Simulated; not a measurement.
# SnP: a line through a two-coordinate scan

How does the energy of SnP (I4mm, No. 107; 2 atoms in the cell) vary with lattice constant c, at lattice constant a (and b) = 3.706 Å?

Computed with an electronic-structure code (DFT PBEsol, scalar-relativistic, plane waves, PAW, unless a step's input says otherwise).

## Step 1: The starting structure

Symmetry: I4mm, No. 107, tetragonal system. Conventional cell: a = 3.821 Å, b = 3.821 Å, c = 5.938 Å, α = 90.00°, β = 90.00°, γ = 90.00°. Sn (site symmetry 4mm) has 5 P at 2.61 to 2.73 Å as nearest neighbours. P (site symmetry 4mm) is surrounded by 5 Sn at 2.61 to 2.73 Å.

Coordinates:

```cif
data_structure
_symmetry_space_group_name_H-M 'P 1'
_symmetry_Int_Tables_number 1
_cell_length_a 4.0142
_cell_length_b 4.0142
_cell_length_c 4.0142
_cell_angle_alpha 123.160
_cell_angle_beta 123.160
_cell_angle_gamma 84.609
_cell_volume 43.35
loop_
_atom_site_label
_atom_site_type_symbol
_atom_site_fract_x
_atom_site_fract_y
_atom_site_fract_z
_atom_site_occupancy
Sn1 Sn 0.99417 0.99417 0.00000 1
P1 P 0.43383 0.43383 0.00000 1
```

This cell was relaxed beforehand with the same method: volume 21.67 Å³/atom, gap on the mesh none (metal).

## Step 2: Plan of the line

The energy is mapped over the lattice constants a and c of the conventional cell.

The axes are (1) lattice constant a (and b): 5 values from 3.706 to 3.936 Å; (2) lattice constant c: 5 values from 5.641 to 6.234 Å.

Nothing else is relaxed (fractional coordinates fixed). Energies count from the relaxed crystal. Points are written as (first, second).

## Step 3: Point (3.706 Å, 5.641 Å)

Contents of input.yaml:

```yaml
crystal:
  lattice:
    - [-1.8532, 1.8532, 2.8204]
    - [1.8532, -1.8532, 2.8204]
    - [1.8532, 1.8532, -2.8204]
  atoms:
    - { symbol: Sn, position: [0.9941720231, 0.9941720231, 0.0] }
    - { symbol: P, position: [0.4338279769, 0.4338279769, 0.0] }
basis:
  ecutwfc: 420
kpoints:
  mp_grid: { grid: [16, 16, 16] }
hamiltonian:
  xc: pbesol
scf:
  occupations: { method: gaussian, width: 0.15 }
output:
  forces: true
  stress: true
  eigenvalues: true
```

The run is started by

```console
dft run input.yaml --threads 1 --pin off --max-ram 2048MiB --backend cpu --events-out ev --progress --plain --runs-dir out
```

Standard output, shortened:

```text
Warning: RAYON_NUM_THREADS=1 ignored (pool sized by the plan → 1); use --threads N
[...]
Pseudopotentials: kind: paw
Pseudopotential: Sn, paw, valence charge 14, recommended cutoff 420 eV (normal), Sn.paw
Pseudopotential: P, paw, valence charge 5, recommended cutoff 420 eV (normal), P.paw
Functional definition: PBEsol
[...]
Crystal: 2 atoms, lattice volume = 38.745 Å³
Basis set: ecut = 420 eV, 773 PW (Γ), exchange–correlation on 54×54×54 points (8 copies of the dense FFT grid, shifted against one another)
Bands: 14, of which v1, the nominal top of the filled ones, is band 10 counted from 1 (9 counted from 0)
Symmetry: 8 space group operations
Space group: I4mm (ITA 107), of the structure as read, at distance tolerance 3.4e-5 Å
k-points: 349 of 4096 (time reversal used)
[...]
SCF iter   1: F=—  HF=-6689.790122 eV  |F-HF|=—  |Δ(HF+E_count)|=         —  Δρ=4.22e-3  dr2=9.49e-3  ethr=1.77e-3  ⟨swp⟩=5.8  Hψ=29979  notcnv=0
[...]
SCF iter   7: F=-6689.785966 eV  HF=-6689.785966 eV  |F-HF|=1.20e-8  |Δ(HF+E_count)|=   2.46e-8  Δρ=6.06e-6  dr2=1.33e-8  ethr=5.26e-10  ⟨swp⟩=7.9  Hψ=23748  notcnv=0
[...]
SCF converged after 7 iterations
Free energy (F): -6689.785966 eV
[...]
E sigma→0 (E₀):  -6689.782963 eV
Entropy (-TS):   -0.006005 eV (-3.002 meV/atom)
Fermi energy:    11.894910 eV
[...]
--- Forces (eV/Å), atoms counted from 1 ---
  atom   1  Sn    -0.00000000     0.00000000    -0.59465534
  atom   2  P      0.00000000    -0.00000000     0.59464213
[...]
--- Stress (GPa, compression-positive) ---
       10.139480       0.000000      -0.000000
        0.000000      10.139480      -0.000000
       -0.000000      -0.000000      13.650616
  P = ⅓ Tr σ = 11.3099 GPa (113.099 kbar)
--- Band table (eV; the first three rows and the last of 349) ---
  k-point 0: bands = ["-9.7853", "-9.7656", "-9.7619", "-9.7387", "-9.7387", "-2.3935", "10.2151", "10.2151", "10.6207", "10.9441", "16.7127", "16.7127", "16.7399", "17.0022"]
[...]
```

Wall time 16 s (1 thread of Arm Neoverse V2, shared host); peak memory 0.49 GiB.

Energy on the map's scale: 75.2 meV/atom.

## Step 4: Grid point (3.706 Å, 5.789 Å)

input.yaml: that of step 3 with these lines changed.

```diff
@@ -2,5 +2,5 @@
   lattice:
-    - [-1.8532, 1.8532, 2.8204]
-    - [1.8532, -1.8532, 2.8204]
-    - [1.8532, 1.8532, -2.8204]
+    - [-1.8532, 1.8532, 2.8946]
+    - [1.8532, -1.8532, 2.8946]
+    - [1.8532, 1.8532, -2.8946]
   atoms:
```

The run is started by

```console
dft run input.yaml --threads 1 --pin off --max-ram 2048MiB --backend cpu --events-out ev --progress --plain --runs-dir out
```

Standard output, shortened:

```text
Warning: RAYON_NUM_THREADS=1 ignored (pool sized by the plan → 1); use --threads N
[...]
Pseudopotentials: kind: paw
Pseudopotential: Sn, paw, valence charge 14, recommended cutoff 420 eV (normal), Sn.paw
Pseudopotential: P, paw, valence charge 5, recommended cutoff 420 eV (normal), P.paw
Functional definition: PBEsol
[...]
Crystal: 2 atoms, lattice volume = 39.764 Å³
Basis set: ecut = 420 eV, 789 PW (Γ), exchange–correlation on 54×54×54 points (8 copies of the dense FFT grid, shifted against one another)
Bands: 14, of which v1, the nominal top of the filled ones, is band 10 counted from 1 (9 counted from 0)
Symmetry: 8 space group operations
Space group: I4mm (ITA 107), of the structure as read, at distance tolerance 3.4e-5 Å
k-points: 349 of 4096 (time reversal used)
[...]
SCF iter   1: F=—  HF=-6689.853732 eV  |F-HF|=—  |Δ(HF+E_count)|=         —  Δρ=4.33e-3  dr2=1.09e-2  ethr=1.77e-3  ⟨swp⟩=5.8  Hψ=29786  notcnv=0
[...]
SCF iter   7: F=-6689.848862 eV  HF=-6689.848862 eV  |F-HF|=1.35e-8  |Δ(HF+E_count)|=   4.64e-8  Δρ=6.33e-6  dr2=1.50e-8  ethr=5.26e-10  ⟨swp⟩=7.9  Hψ=25571  notcnv=0
[...]
SCF converged after 7 iterations
Free energy (F): -6689.848862 eV
[...]
E sigma→0 (E₀):  -6689.846088 eV
Entropy (-TS):   -0.005546 eV (-2.773 meV/atom)
Fermi energy:    11.517201 eV
[...]
--- Forces (eV/Å), atoms counted from 1 ---
  atom   1  Sn    -0.00000000     0.00000000    -0.18122986
  atom   2  P      0.00000000     0.00000000     0.18122149
[...]
--- Stress (GPa, compression-positive) ---
        9.369852       0.000000      -0.000000
        0.000000       9.369852       0.000000
       -0.000000      -0.000000       6.414469
  P = ⅓ Tr σ = 8.3847 GPa (83.847 kbar)
--- Band table (eV; the first three rows and the last of 349) ---
  k-point 0: bands = ["-10.1746", "-10.1616", "-10.1534", "-10.1299", "-10.1299", "-2.5950", "9.7406", "9.7406", "10.3323", "10.3758", "15.7220", "16.4130", "16.4130", "16.4924"]
[...]
```

Run time: 17 s. Hardware: 1 thread of Arm Neoverse V2, shared host; peak memory 0.49 GiB.

Energy on the map's scale: 43.7 meV/atom.

## Step 5: Grid point (3.706 Å, 5.938 Å)

input.yaml: that of step 4 with these lines changed.

```diff
@@ -2,5 +2,5 @@
   lattice:
-    - [-1.8532, 1.8532, 2.8946]
-    - [1.8532, -1.8532, 2.8946]
-    - [1.8532, 1.8532, -2.8946]
+    - [-1.8532, 1.8532, 2.9688320412]
+    - [1.8532, -1.8532, 2.9688320412]
+    - [1.8532, 1.8532, -2.9688320412]
   atoms:
```

The run is started by

```console
dft run input.yaml --threads 1 --pin off --max-ram 2048MiB --backend cpu --events-out ev --progress --plain --runs-dir out
```

Standard output, shortened:

```text
Warning: RAYON_NUM_THREADS=1 ignored (pool sized by the plan → 1); use --threads N
[...]
Pseudopotentials: kind: paw
Pseudopotential: Sn, paw, valence charge 14, recommended cutoff 420 eV (normal), Sn.paw
Pseudopotential: P, paw, valence charge 5, recommended cutoff 420 eV (normal), P.paw
Functional definition: PBEsol
[...]
Crystal: 2 atoms, lattice volume = 40.784 Å³
Basis set: ecut = 420 eV, 797 PW (Γ), exchange–correlation on 54×54×54 points (8 copies of the dense FFT grid, shifted against one another)
Bands: 14, of which v1, the nominal top of the filled ones, is band 10 counted from 1 (9 counted from 0)
Symmetry: 8 space group operations
Space group: I4mm (ITA 107), of the structure as read, at distance tolerance 3.4e-5 Å
k-points: 349 of 4096 (time reversal used)
[...]
SCF iter   1: F=—  HF=-6689.876516 eV  |F-HF|=—  |Δ(HF+E_count)|=         —  Δρ=4.41e-3  dr2=1.20e-2  ethr=1.77e-3  ⟨swp⟩=5.8  Hψ=29825  notcnv=0
[...]
SCF iter   7: F=-6689.871261 eV  HF=-6689.871261 eV  |F-HF|=1.27e-8  |Δ(HF+E_count)|=   5.79e-8  Δρ=6.04e-6  dr2=1.45e-8  ethr=5.26e-10  ⟨swp⟩=8.0  Hψ=25939  notcnv=0
[...]
SCF converged after 7 iterations
Free energy (F): -6689.871261 eV
[...]
E sigma→0 (E₀):  -6689.868579 eV
Entropy (-TS):   -0.005364 eV (-2.682 meV/atom)
Fermi energy:    11.153849 eV
[...]
--- Forces (eV/Å), atoms counted from 1 ---
  atom   1  Sn    -0.00000000    -0.00000000     0.12356333
  atom   2  P      0.00000000    -0.00000000    -0.12357147
[...]
--- Stress (GPa, compression-positive) ---
        8.738879       0.000000      -0.000000
        0.000000       8.738879      -0.000000
       -0.000000       0.000000       0.902214
  P = ⅓ Tr σ = 6.1267 GPa (61.267 kbar)
--- Band table (eV; the first three rows and the last of 349) ---
  k-point 0: bands = ["-10.5548", "-10.5428", "-10.5309", "-10.5097", "-10.5097", "-2.7933", "9.2935", "9.2935", "9.7664", "10.1166", "14.7965", "16.0114", "16.1323", "16.1323"]
[...]
```

Wall time 17 s (1 thread of Arm Neoverse V2, shared host); peak memory 0.5 GiB.

On the map this point reads 32.5 meV/atom.

## Step 6: Changing settings: n_extra_bands 4, lower_state_search light

input.yaml: that of step 5 with these lines changed.

```diff
@@ -16,5 +16,7 @@
   occupations: { method: gaussian, width: 0.15 }
+  n_extra_bands: 4
+  lower_state_search: light
 output:
   forces: true
+  eigenvalues: true
   stress: true
-  eigenvalues: true
```

The run is started by

```console
dft run input.yaml --threads 1 --pin off --max-ram 2048MiB --backend cpu --events-out ev --progress --plain --runs-dir out
```

Standard output, shortened:

```text
Warning: RAYON_NUM_THREADS=1 ignored (pool sized by the plan → 1); use --threads N
scf.n_extra_bands = 4 over 10 filled bands (N_el = 19.0): the run solves 14 bands
[...]
Pseudopotentials: kind: paw
Pseudopotential: Sn, paw, valence charge 14, recommended cutoff 420 eV (normal), Sn.paw
Pseudopotential: P, paw, valence charge 5, recommended cutoff 420 eV (normal), P.paw
Functional definition: PBEsol
[...]
Crystal: 2 atoms, lattice volume = 40.784 Å³
Basis set: ecut = 420 eV, 797 PW (Γ), exchange–correlation on 54×54×54 points (8 copies of the dense FFT grid, shifted against one another)
Bands: 14, of which v1, the nominal top of the filled ones, is band 10 counted from 1 (9 counted from 0)
Symmetry: 8 space group operations
Space group: I4mm (ITA 107), of the structure as read, at distance tolerance 3.4e-5 Å
k-points: 349 of 4096 (time reversal used)
[...]
SCF iter   1: F=—  HF=-6689.876516 eV  |F-HF|=—  |Δ(HF+E_count)|=         —  Δρ=4.41e-3  dr2=1.20e-2  ethr=1.77e-3  ⟨swp⟩=5.8  Hψ=29825  notcnv=0
[...]
SCF iter   7: F=-6689.871261 eV  HF=-6689.871261 eV  |F-HF|=1.27e-8  |Δ(HF+E_count)|=   5.79e-8  Δρ=6.04e-6  dr2=1.45e-8  ethr=5.26e-10  ⟨swp⟩=8.0  Hψ=25939  notcnv=0
[...]
SCF converged after 7 iterations
Free energy (F): -6689.871261 eV
[...]
E sigma→0 (E₀):  -6689.868579 eV
Entropy (-TS):   -0.005364 eV (-2.682 meV/atom)
Fermi energy:    11.153849 eV
[...]
--- Forces (eV/Å), atoms counted from 1 ---
  atom   1  Sn    -0.00000000    -0.00000000     0.12356333
  atom   2  P      0.00000000    -0.00000000    -0.12357147
[...]
--- Stress (GPa, compression-positive) ---
        8.738879       0.000000      -0.000000
        0.000000       8.738879      -0.000000
       -0.000000       0.000000       0.902214
  P = ⅓ Tr σ = 6.1267 GPa (61.267 kbar)
--- Band table (eV; the first three rows and the last of 349) ---
  k-point 0: bands = ["-10.5548", "-10.5428", "-10.5309", "-10.5097", "-10.5097", "-2.7933", "9.2935", "9.2935", "9.7664", "10.1166", "14.7965", "16.0114", "16.1323", "16.1323"]
[...]
```

Wall time 17 s (1 thread of Arm Neoverse V2, shared host); peak memory 0.5 GiB.

| run | ending | energy change | pressure (GPa) | gap (eV) | force (eV/Å) | cycles | time |
| --- | --- | --- | --- | --- | --- | --- | --- |
| step 5 | converged | 0 | 6.1 | 0.00 | 0.12 | 7 | 17 s |
| variant | converged | 0.0 meV/atom | 6.1 | 0.00 | 0.12 | 7 | 17 s |

The changed input (search for lower states) leaves the energy the same to the digits printed. Cost: the same number of cycles.

## Step 7: Grid point (3.706 Å, 6.086 Å)

input.yaml: that of step 5 with these lines changed.

```diff
@@ -2,5 +2,5 @@
   lattice:
-    - [-1.8532, 1.8532, 2.9688320412]
-    - [1.8532, -1.8532, 2.9688320412]
-    - [1.8532, 1.8532, -2.9688320412]
+    - [-1.8532, 1.8532, 3.04305]
+    - [1.8532, -1.8532, 3.04305]
+    - [1.8532, 1.8532, -3.04305]
   atoms:
```

The run is started by

```console
dft run input.yaml --threads 1 --pin off --max-ram 2048MiB --backend cpu --events-out ev --progress --plain --runs-dir out
```

Standard output, shortened:

```text
Warning: RAYON_NUM_THREADS=1 ignored (pool sized by the plan → 1); use --threads N
[...]
Pseudopotentials: kind: paw
Pseudopotential: Sn, paw, valence charge 14, recommended cutoff 420 eV (normal), Sn.paw
Pseudopotential: P, paw, valence charge 5, recommended cutoff 420 eV (normal), P.paw
Functional definition: PBEsol
[...]
Crystal: 2 atoms, lattice volume = 41.804 Å³
Basis set: ecut = 420 eV, 815 PW (Γ), exchange–correlation on 54×54×54 points (8 copies of the dense FFT grid, shifted against one another)
Bands: 14, of which v1, the nominal top of the filled ones, is band 10 counted from 1 (9 counted from 0)
Symmetry: 8 space group operations
Space group: I4mm (ITA 107), of the structure as read, at distance tolerance 3.5e-5 Å
k-points: 349 of 4096 (time reversal used)
[...]
SCF iter   1: F=—  HF=-6689.868664 eV  |F-HF|=—  |Δ(HF+E_count)|=         —  Δρ=4.39e-3  dr2=1.24e-2  ethr=1.77e-3  ⟨swp⟩=5.9  Hψ=29892  notcnv=0
[...]
SCF iter   7: F=-6689.863314 eV  HF=-6689.863314 eV  |F-HF|=1.06e-8  |Δ(HF+E_count)|=   5.16e-8  Δρ=5.44e-6  dr2=1.29e-8  ethr=5.26e-10  ⟨swp⟩=7.9  Hψ=25803  notcnv=0
[...]
SCF converged after 7 iterations
Free energy (F): -6689.863314 eV
[...]
E sigma→0 (E₀):  -6689.860550 eV
Entropy (-TS):   -0.005528 eV (-2.764 meV/atom)
Fermi energy:    10.803040 eV
[...]
--- Forces (eV/Å), atoms counted from 1 ---
  atom   1  Sn    -0.00000000     0.00000000     0.34600963
  atom   2  P      0.00000000     0.00000000    -0.34601845
[...]
--- Stress (GPa, compression-positive) ---
        8.204283      -0.000000      -0.000000
       -0.000000       8.204283       0.000000
       -0.000000       0.000000      -3.192670
  P = ⅓ Tr σ = 4.4053 GPa (44.053 kbar)
--- Band table (eV; the first three rows and the last of 349) ---
  k-point 0: bands = ["-10.9250", "-10.9097", "-10.8947", "-10.8778", "-10.8778", "-2.9885", "8.8732", "8.8732", "9.2318", "9.8508", "13.9603", "15.5577", "15.8691", "15.8691"]
[...]
```

Wall time 17 s (1 thread of Arm Neoverse V2, shared host); peak memory 0.5 GiB.

Energy on the map's scale: 36.5 meV/atom.

## Step 8: Point (3.706 Å, 6.234 Å)

input.yaml: that of step 7 with these lines changed.

```diff
@@ -2,5 +2,5 @@
   lattice:
-    - [-1.8532, 1.8532, 3.04305]
-    - [1.8532, -1.8532, 3.04305]
-    - [1.8532, 1.8532, -3.04305]
+    - [-1.8532, 1.8532, 3.11725]
+    - [1.8532, -1.8532, 3.11725]
+    - [1.8532, 1.8532, -3.11725]
   atoms:
```

The run is started by

```console
dft run input.yaml --threads 1 --pin off --max-ram 2048MiB --backend cpu --events-out ev --progress --plain --runs-dir out
```

Standard output, shortened:

```text
Warning: RAYON_NUM_THREADS=1 ignored (pool sized by the plan → 1); use --threads N
[...]
Pseudopotentials: kind: paw
Pseudopotential: Sn, paw, valence charge 14, recommended cutoff 420 eV (normal), Sn.paw
Pseudopotential: P, paw, valence charge 5, recommended cutoff 420 eV (normal), P.paw
Functional definition: PBEsol
[...]
Crystal: 2 atoms, lattice volume = 42.823 Å³
Basis set: ecut = 420 eV, 831 PW (Γ), exchange–correlation on 60×60×60 points (8 copies of the dense FFT grid, shifted against one another)
Bands: 14, of which v1, the nominal top of the filled ones, is band 10 counted from 1 (9 counted from 0)
Symmetry: 8 space group operations
Space group: I4mm (ITA 107), of the structure as read, at distance tolerance 3.5e-5 Å
k-points: 349 of 4096 (time reversal used)
[...]
SCF iter   1: F=—  HF=-6689.838544 eV  |F-HF|=—  |Δ(HF+E_count)|=         —  Δρ=4.35e-3  dr2=1.26e-2  ethr=1.77e-3  ⟨swp⟩=5.9  Hψ=29833  notcnv=0
[...]
SCF iter   7: F=-6689.833191 eV  HF=-6689.833191 eV  |F-HF|=1.11e-8  |Δ(HF+E_count)|=   5.79e-8  Δρ=5.54e-6  dr2=1.39e-8  ethr=5.26e-10  ⟨swp⟩=7.8  Hψ=25828  notcnv=0
[...]
SCF converged after 7 iterations
Free energy (F): -6689.833191 eV
[...]
E sigma→0 (E₀):  -6689.830060 eV
Entropy (-TS):   -0.006261 eV (-3.130 meV/atom)
Fermi energy:    10.471296 eV
[...]
--- Forces (eV/Å), atoms counted from 1 ---
  atom   1  Sn    -0.00000000     0.00000000     0.50076124
  atom   2  P      0.00000000    -0.00000000    -0.50077333
[...]
--- Stress (GPa, compression-positive) ---
        7.638983       0.000000      -0.000000
        0.000000       7.638983       0.000000
       -0.000000       0.000000      -6.087974
  P = ⅓ Tr σ = 3.0633 GPa (30.633 kbar)
--- Band table (eV; the first three rows and the last of 349) ---
  k-point 0: bands = ["-11.2838", "-11.2619", "-11.2442", "-11.2335", "-11.2335", "-3.1815", "8.4770", "8.4770", "8.7270", "9.5706", "13.2095", "15.1294", "15.6208", "15.6208"]
[...]
```

Wall time 17 s (1 thread of Arm Neoverse V2, shared host); peak memory 0.51 GiB.

That is 51.6 meV/atom from the zero.

## Step 9: What came out

| lattice constant c (Å) | step | energy (meV/atom) | slope (meV/atom per Å) | pressure (GPa) | largest force on an atom (eV/Å) |
| --- | --- | --- | --- | --- | --- |
| 5.641 | 3 | 75.2 | −293 | 11.3 | 0.59 |
| 5.789 | 4 | 43.7 | −138 | 8.4 | 0.18 |
| 5.938 | 5 | 32.5 | −19 | 6.1 | 0.12 |
| 6.086 | 7 | 36.5 | 68 | 4.4 | 0.35 |
| 6.234 | 8 | 51.6 | 130 | 3.1 | 0.50 |

Energies count from the relaxed crystal. Slopes come from the forces and the stress, not from differences of energies.

| run | outcome |
| --- | --- |
| step 6, run with n_extra_bands 4, lower_state_search light (against step 5) | 0.0 meV/atom |

The lowest point of the line is at 5.938 Å, 32.5 meV/atom from the zero. Energies and slopes round the minimum, fitted together, put the minimum at 5.9666 Å, with a curvature of about 650 meV/atom per Å². The well is lopsided: two grid steps out, the energy rises by 42.6 meV/atom towards smaller values and 19.0 meV/atom towards larger ones. The highest point, at 5.641 Å, lies 42.6 meV/atom above the lowest. This is one cut through a surface in two coordinates; the map's lowest point lies off it.
